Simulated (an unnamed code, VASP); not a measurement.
One calculation of SrTe, two programs

The input INCAR:

```
ALGO = Fast
EDIFF = 1E-6
ENCUT = 520
GGA = PE
ISIF = 2
ISMEAR = -1
LASPH = True
LCHARG = True
LELF = True
LREAL = False
LVHAR = True
LWAVE = False
NBANDS = 15
NELM = 60
PREC = Accurate
SIGMA = 0.01
```

KPOINTS

```
k-points
0
Gamma
  7 7 7
```

File POSCAR:

```
SrTe
1.0
    0.0000000000      3.3558353104      3.3558353104
    3.3558353104      0.0000000000      3.3558353104
    3.3558353104      3.3558353104      0.0000000000
Sr Te
1 1
Direct
    0.0000000000      0.0000000000      0.0000000000
    0.5068817441      0.5068817441      0.5068817441
```

Input for the unnamed code:

```yaml
crystal:
  lattice:
    - [0.0, 3.3558353104, 3.3558353104]
    - [3.3558353104, 0.0, 3.3558353104]
    - [3.3558353104, 3.3558353104, 0.0]
  atoms:
    - { symbol: Sr, position: [0.0, 0.0, 0.0] }
    - { symbol: Te, position: [0.5068817441, 0.5068817441, 0.5068817441] }
kpoints:
  mp_grid: { grid: [7, 7, 7] }
scf:
  occupations: { method: fermi_dirac, width: 0.01 }
hamiltonian:
  xc: pbe
  pseudopotentials: { kind: all_electron, lapw: { basis_error: 0.0005 } }
output:
  forces: true
  stress: true
  eigenvalues: true
```

Alike in both runs: task single point; functional PBE; k mesh 7 × 7 × 7; occupations fermi-dirac, width 0.01 eV; no spin polarisation.

|  | VASP | unnamed code |
| --- | --- | --- |
| version | VASP 6.6.1 | unnamed code |
| potentials or method | VASP PAW PBE potentials, release 64 (Sr_sv, Te) | all-electron LAPW, scalar-relativistic |
| plane-wave cutoff (eV) | 520 | see its input |

VASP gave:

```
gap on the k mesh at the Fermi level (eV) : 1.82
pressure (GPa)                            : 0.2
rms of the force components (eV/Å)        : 0.111
```

Question: Estimate the unnamed code's values.

Answer: gap on the k mesh at the Fermi level (eV): 1.85; pressure (GPa): 0.2; rms of the force components (eV/Å): 0.109.

Atom by atom the forces differ by 0.001 eV/Å (rms over components). The unnamed code ran all-electron here, so the differences hold the error of VASP's frozen core and of both bases.

Caveats: spin-orbit coupling is left out, which moves the levels of the heavy elements; an odd mesh through Γ misses points on the zone boundary, where band edges often lie.

Cost of the runs:

|  | unnamed code | VASP |
| --- | --- | --- |
| wall time | 15 s | not given |
| run on | 1 thread | 1 core |
| processor | not recorded | Intel Xeon Platinum 8488C (Sapphire Rapids) |
| launch command | `dft run input.yaml --threads 1 --pin off --max-ram 2048MiB --backend cpu --events-out ev --progress --plain --runs-dir out` | `mpirun -np 1 vasp_std > vasp.out` |

Each run was timed once on a shared host, so it is rough. A time includes anything else that the run computed. The unnamed code was a development build. These times show the scale of the cost.
